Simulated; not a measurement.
Crystal: Pa.

```
Pa
1.0
    -1.96250    1.96250    1.61900
     1.96250   -1.96250    1.61900
     1.96250    1.96250   -1.61900
Pa
1
Direct
  0.00000 0.00000 0.00000
```

Base run:

| Quantity | Value |
| --- | --- |
| Program | unnamed code |
| Functional | PBEsol |
| Potentials or basis | all-electron LAPW, scalar-relativistic |
| Cutoff | 207 eV |
| Density cutoff | 827 eV |
| Basis error allowed | 0.001 eV/atom |
| k mesh | 8 × 8 × 8 |
| Occupations | fermi-dirac, width 0.05 eV |
| Spin | no spin polarisation |

Its results: pressure -6.2 GPa.

Problem. The run is repeated on the same cell with these changes: potentials or basis from all-electron LAPW, scalar-relativistic to all-electron LAPW, relativistic spinors; spin from no spin polarisation to spin-orbit coupling, no magnetisation. What comes out?

Solution. Pressure -5.5 GPa.

Caveats: the k mesh is thin for a metal, which can move the energy by tens of meV per atom; an open f shell can end in a state above the lowest.

Not every run made on this cell is shown here.

Wall-clock times: PBEsol band structure, 6.5 s; PBEsol band structure with spin-orbit coupling, 65 s. They ran on 2 threads of AMD EPYC 7R43 (Zen 3). Each time covers all that its run computed. The hosts were shared with other jobs. The program was a development build.
